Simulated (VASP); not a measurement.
# Te2Mo (P2_1/m) in VASP: further runs, part 2 of 2

VASP 6.6.1.

### 5 Single point, PBE

File INCAR:

```
PREC     = Accurate       # precision mode
ENCUT    = 520            # plane-wave cutoff, eV
EDIFF    = 1E-6           # SCF threshold, eV
ISMEAR   = 0              # smearing method
SIGMA    = 0.012          # smearing width, eV
LREAL    = F              # projectors in reciprocal space
LASPH    = T              # aspherical terms in the spheres
NELM     = 80             # most SCF steps
ALGO     = Fast           # electronic algorithm
ISIF     = 2              # what is computed and relaxed
LWAVE    = F              # write WAVECAR
LCHARG   = T              # write CHGCAR
GGA      = PE             # functional
LELF     = T              # ELF
LVHAR    = T
```

File KPOINTS:

```
regular mesh
0
Gamma
  4 8 2
```

File POSCAR:

```
Te2Mo
1.0
    6.3300000000      0.0000000000      0.0000000000
    0.0000000000      3.4690000000      0.0000000000
   -0.9467947088      0.0000000000     13.8276237937
Te Mo
8 4
Direct
    0.9437000000      0.7500000000      0.6045000000
    0.0563000000      0.2500000000      0.3955000000
    0.9030000000      0.2500000000      0.8514000000
    0.0970000000      0.7500000000      0.1486000000
    0.4112000000      0.7500000000      0.8955000000
    0.5888000000      0.2500000000      0.1045000000
    0.4432000000      0.2500000000      0.6484000000
    0.5568000000      0.7500000000      0.3516000000
    0.8167000000      0.7500000000      0.9926000000
    0.1833000000      0.2500000000      0.0074000000
    0.6819000000      0.2500000000      0.4934000000
    0.3181000000      0.7500000000      0.5066000000
```

Potentials or basis: VASP PAW PBE potentials, release 64 (Te, Mo_sv).

Run with:

```sh
$ cat potpaw_PBE.64/Te/POTCAR potpaw_PBE.64/Mo_sv/POTCAR > POTCAR
$ mpirun -np 1 vasp_std > vasp.out
```

OUTCAR:

```text
PREC = Accurate
   ENCUT = 520
   EDIFF = 1E-6
   ISMEAR = 0
   LREAL = F
   LASPH = T
   NELM = 80
   ISIF = 2
   GGA = PE

 ion  position               nearest neighbor table
   1  0.944  0.750  0.605-  11 2.79  11 2.79  12 2.81   2 3.49   2 3.49   7 3.62   7 3.62
   2  0.056  0.250  0.395-  12 2.79  12 2.79  11 2.81   1 3.49   1 3.49   8 3.62   8 3.62
   3  0.903  0.250  0.851-   9 2.70   9 2.70  10 2.70   5 3.65   5 3.65   5 3.67   5 3.67
   4  0.097  0.750  0.149-  10 2.70  10 2.70   9 2.70   6 3.65   6 3.65   6 3.67   6 3.67
   5  0.411  0.750  0.895-  10 2.79  10 2.79   9 2.82   6 3.50   6 3.50   3 3.65   3 3.65   3 3.67
                             3 3.67
   6  0.589  0.250  0.105-   9 2.79   9 2.79  10 2.82   5 3.50   5 3.50   4 3.65   4 3.65   4 3.67
                             4 3.67
   7  0.443  0.250  0.648-  12 2.70  12 2.70  11 2.71   1 3.62   1 3.62
   8  0.557  0.750  0.352-  11 2.70  11 2.70  12 2.71   2 3.62   2 3.62
   9  0.817  0.750  0.993-   3 2.70   3 2.70   4 2.70   6 2.79   6 2.79   5 2.82  10 2.89  10 2.89

  10  0.183  0.250  0.007-   4 2.70   4 2.70   3 2.70   5 2.79   5 2.79   6 2.82   9 2.89   9 2.89

  11  0.682  0.250  0.493-   8 2.70   8 2.70   7 2.71   1 2.79   1 2.79   2 2.81  12 2.90  12 2.90

  12  0.318  0.750  0.507-   7 2.70   7 2.70   8 2.71   2 2.79   2 2.79   1 2.81  11 2.90  11 2.90

  LATTYP: Found a simple monoclinic cell.
 ALAT       =     6.3300000000
 B/A-ratio  =     0.5480252765
 C/A-ratio  =     2.1895734597
 COS(beta)  =    -0.0683113066

  Lattice vectors:

 A1 = (   6.3300000000,   0.0000000000,   0.0000000000)
 A2 = (   0.0000000000,   3.4690000000,   0.0000000000)
 A3 = (  -0.9467947088,   0.0000000000,  13.8276237937)

Analysis of symmetry for initial positions (statically):
=====================================================================
 Subroutine PRICEL returns:
 Original cell was already a primitive cell.

[... 178 lines left out ...]
   LRPA    =     F    only Hartree local field effects (RPA)
 non-spin polarized calculation
 RMM-DIIS sequential band-by-band and
 Gauss-broadening in eV      SIGMA  =   0.01
  energy-cutoff  :      520.00
  volume of cell :      303.64
 maximum number of plane-waves:      8239
 NGX is ok and might be reduce to    48
   NGX = 23   NGY = 13   NGZ = 51

 number of electron     103.9999999 magnetization

 Free energy of the ion-electron system (eV)
  ---------------------------------------------------
  ext. energy  EPLUGINS =         0.00000000
  ---------------------------------------------------
  free energy    TOTEN  =       -71.78629825 eV

  energy without entropy =      -71.78568892  energy(sigma->0) =      -71.78599359

 E-fermi :   8.2325     XC(G=0): -10.3636

 val. band max:        8.2230645180   @ k =   0.0000   0.0000   0.5000
 cond. band min:       8.2351391142   @ k =   0.0000   0.1250   0.0000
 fundamental gap:      0.0120745962
 Fermi energy:         8.2324865105

 k-point     1 :       0.0000    0.0000    0.0000
  band No.  band energies     occupation
      1     -52.8400      2.00000
      2     -52.8213      2.00000
      3     -52.7830      2.00000
      4     -52.7630      2.00000
      5     -27.0935      2.00000
      6     -27.0803      2.00000
[... 1939 lines left out ...]
     61      10.4068      0.00000
     62      10.4203      0.00000

------------------------ aborting loop because EDIFF is reached ----------------------------------------

  FORCE on cell =-STRESS in cart. coord.  units (eV):
  Direction    XX          YY          ZZ          XY          YZ          ZX
  --------------------------------------------------------------------------------------
  -------------------------------------------------------------------------------------
  Total        5.2869578      4.6851037      4.4006167      0.0000000      0.0000000      0.1780053
  in kB       27.8972155     24.7214661     23.2203390      0.0000000      0.0000000      0.9392646
  external PRESSURE =      25.2796735 kB  Pullay stress =       0.0000000 kB

 VOLUME and BASIS-vectors are now :
 -----------------------------------------------------------------------------
  energy-cutoff  :      520.00
  volume of cell :      303.64
      direct lattice vectors                 reciprocal lattice vectors
     6.330000000  0.000000000  0.000000000     0.157977883  0.000000000  0.010816943
     0.000000000  3.469000000  0.000000000     0.000000000  0.288267512  0.000000000
    -0.946794709  0.000000000 13.827623794     0.000000000  0.000000000  0.072319005

 POSITION                                       TOTAL-FORCE (eV/Angst)
 -----------------------------------------------------------------------------------
      5.40128      2.60175      8.35880         0.073971     -0.000000      0.058550
     -0.01808      0.86725      5.46883        -0.073971     -0.000000     -0.058550
      4.90989      0.86725     11.77284         0.006574     -0.000000     -0.160103
      0.47332      2.60175      2.05478        -0.006574      0.000000      0.160103
      1.75504      2.60175     12.38264         0.040971     -0.000000     -0.015949
      3.62816      0.86725      1.44499        -0.040971     -0.000000      0.015949
      2.19155      0.86725      8.96583        -0.013483     -0.000000      0.118608
      3.19165      2.60175      4.86179         0.013483      0.000000     -0.118608
      4.22992      2.60175     13.72530         0.073914     -0.000000      0.034616
      1.15328      0.86725      0.10232        -0.073914     -0.000000     -0.034616
      3.84928      0.86725      6.82255        -0.138262     -0.000000      0.032023
      1.53393      2.60175      7.00507         0.138262     -0.000000     -0.032023
 -----------------------------------------------------------------------------------
    total drift:                               -0.000000      0.000000     -0.000000

  FREE ENERGIE OF THE ION-ELECTRON SYSTEM (eV)
  ---------------------------------------------------
  free  energy   TOTEN  =       -71.7862982514 eV

  energy  without entropy=      -71.7856889203  energy(sigma->0) =      -71.78599359
```

OSZICAR:

```text
N       E                     dE             d eps       ncg     rms          rms(c)
DAV:   1     0.864998491326E+03    0.86500E+03   -0.53543E+04  4352   0.150E+03
DAV:   2    -0.137251621201E+02   -0.87872E+03   -0.85849E+03  4636   0.351E+02
DAV:   3    -0.719895843104E+02   -0.58264E+02   -0.56707E+02  4554   0.760E+01
DAV:   4    -0.741745900460E+02   -0.21850E+01   -0.21637E+01  4648   0.136E+01
DAV:   5    -0.742520067737E+02   -0.77417E-01   -0.77280E-01  5082   0.263E+00    0.307E+01
RMM:   6    -0.723592019319E+02    0.18928E+01   -0.81106E+00  3752   0.109E+01    0.124E+01
RMM:   7    -0.719776012314E+02    0.38160E+00   -0.30402E+00  4064   0.437E+00    0.592E+00
RMM:   8    -0.717967025842E+02    0.18090E+00   -0.12502E+00  4062   0.420E+00    0.169E+00
RMM:   9    -0.718350080914E+02   -0.38306E-01   -0.39156E-01  4809   0.168E+00    0.161E+00
RMM:  10    -0.717853377050E+02    0.49670E-01   -0.92960E-02  4337   0.968E-01    0.535E-01
RMM:  11    -0.717862226216E+02   -0.88492E-03   -0.27824E-02  4596   0.486E-01    0.233E-01
RMM:  12    -0.717864454050E+02   -0.22278E-03   -0.72893E-03  4712   0.268E-01    0.118E-01
RMM:  13    -0.717862704978E+02    0.17491E-03   -0.22299E-03  4699   0.131E-01    0.532E-02
RMM:  14    -0.717863241457E+02   -0.53648E-04   -0.71035E-04  5210   0.645E-02    0.589E-02
RMM:  15    -0.717863039051E+02    0.20241E-04   -0.13678E-04  5078   0.264E-02    0.346E-02
RMM:  16    -0.717862985132E+02    0.53919E-05   -0.51911E-05  4713   0.151E-02    0.140E-02
RMM:  17    -0.717862978459E+02    0.66730E-06   -0.15259E-05  4094   0.762E-03    0.326E-03
RMM:  18    -0.717862982514E+02   -0.40553E-06   -0.51095E-06  3316   0.436E-03
   1 F= -.71786298E+02 E0= -.71785994E+02  d E =-.609331E-03
```

Run time: 12 min. Hardware: 1 thread of Intel Xeon 6975P-C (Granite Rapids), shared host; peak memory 0.62 GiB.

What came out:

```yaml
Free_energy: -71.7863 eV
Pressure: 2.5 GPa
Largest_force: 0.160 eV/Å
Band_gap_on_the_k_mesh: none (metal or under the smearing width)
```

Forces in eV/Å, atoms in the order of the input:
```
Te   0.074  0.000  0.059
Te  -0.074  0.000 -0.059
Te   0.007  0.000 -0.160
Te  -0.007  0.000  0.160
Te   0.041  0.000 -0.016
Te  -0.041  0.000  0.016
Te  -0.013  0.000  0.119
Te   0.013  0.000 -0.119
Mo   0.074  0.000  0.035
Mo  -0.074  0.000 -0.035
Mo  -0.138  0.000  0.032
Mo   0.138  0.000 -0.032
```

### 6 Single point, PBE

File INCAR:

```
SYSTEM = Te2Mo
PREC     = Accurate       ! precision mode
ENCUT    = 520            ! plane-wave cutoff, eV
EDIFF    = 1E-6           ! SCF threshold, eV
ISMEAR   = 0              ! smearing method
SIGMA    = 0.013000000000000001 ! smearing width, eV
LREAL    = .FALSE.        ! projectors in reciprocal space
LASPH    = .TRUE.         ! aspherical terms in the spheres
NELM     = 100            ! most SCF steps
ALGO     = Normal         ! electronic algorithm
ISIF     = 2              ! what is computed and relaxed
LWAVE    = .FALSE.        ! write WAVECAR
LCHARG   = .FALSE.        ! write CHGCAR
GGA      = PE             ! functional
NBANDS   = 64             ! bands
```

File KPOINTS:

```
regular mesh
0
G
  4 8 2
  0 0 0
```

POSCAR is that of step 5.

Potentials or basis: VASP PAW PBE potentials, release 64 (Te, Mo_sv).

Run with:

```sh
$ cat potpaw_PBE.64/Te/POTCAR potpaw_PBE.64/Mo_sv/POTCAR > POTCAR
$ mpirun -np 1 vasp_std > vasp.out
```

Wall time 10 min (1 thread of Intel Xeon 6975P-C (Granite Rapids), shared host); peak memory 0.63 GiB.

The run converged. Its results:

| Property | Result |
| --- | --- |
| Free energy | -71.7864 eV |
| Pressure | 2.5 GPa |
| Largest force | 0.160 eV/Å |
| Band gap on the k mesh | none (metal or under the smearing width) |

Forces in eV/Å, atoms in the order of the input:
```
Te   0.074  0.000  0.060
Te  -0.074  0.000 -0.060
Te   0.006  0.000 -0.160
Te  -0.006  0.000  0.160
Te   0.041  0.000 -0.018
Te  -0.041  0.000  0.018
Te  -0.014  0.000  0.119
Te   0.014  0.000 -0.119
Mo   0.075  0.000  0.033
Mo  -0.075  0.000 -0.033
Mo  -0.138  0.000  0.031
Mo   0.138  0.000 -0.031
```

Stress tensor (GPa, compression positive):
```
2.79 0.00 0.09
0.00 2.46 0.00
0.09 0.00 2.32
```

Levels at points of the mesh, in eV from the Fermi level:
| k point | band 50 | band 51 | band 52 | band 53 | band 54 | band 55 |
| --- | --- | --- | --- | --- | --- | --- |
| (0.00, 0.00, 0.00) | -0.11 | 0.10 | 0.12 | 0.44 | 0.69 | 0.91 |
| (0.50, 0.00, 0.00) | -0.83 | -0.65 | -0.55 | -0.07 | -0.01 | 0.90 |
| (0.00, 0.50, 0.00) | -1.51 | -1.46 | -1.46 | 1.03 | 1.03 | 1.17 |
| (0.50, 0.50, 0.00) | -1.06 | -0.97 | -0.97 | 1.02 | 1.02 | 1.08 |
| (0.00, 0.00, 0.50) | -0.02 | -0.01 | -0.01 | 0.46 | 0.56 | 0.93 |
| (0.50, 0.00, 0.50) | -0.82 | -0.64 | -0.40 | -0.02 | 0.03 | 0.86 |
| (0.00, 0.50, 0.50) | -1.55 | -1.47 | -1.47 | 1.02 | 1.02 | 1.16 |
| (0.50, 0.50, 0.50) | -1.05 | -0.97 | -0.97 | 1.03 | 1.03 | 1.05 |

The run has no spin-orbit coupling, so splittings on Te are missing.

### 7 Overview

```csv
task,level,k mesh,smearing,gap on the mesh (eV),pressure (GPa),largest force (eV/Å)
single point,PBE,4 × 8 × 2,gaussian 0.014 eV,none,2.5,0.16
atomic charges,PBEsol,3 × 6 × 2,gaussian 0.02 eV,none,-1.3,0.31
electron localisation function,PBEsol,3 × 6 × 2,gaussian 0.02 eV,none,-1.3,0.31
single point,PBE,4 × 8 × 2,gaussian 0.012 eV,none,2.5,0.16
single point,PBE,4 × 8 × 2,gaussian 0.013 eV,none,2.5,0.16
```

Alike in all rows: potentials or basis VASP PAW PBE potentials, release 64 (Te, Mo_sv); no spin polarisation; cell as given; cutoff (eV) 520.

Every run on the cell as given and a fine mesh finds a metal. The pressure there spans -1.3 GPa (PBEsol) to 2.5 GPa (PBE); a positive pressure means that this level wants a larger cell, a negative one a smaller.

Caveats: the PAW data sets were made with another functional, which shifts forces and pressure a little (some runs).

Total energies depend on the potentials used, so only differences within one code and one set of settings carry meaning.
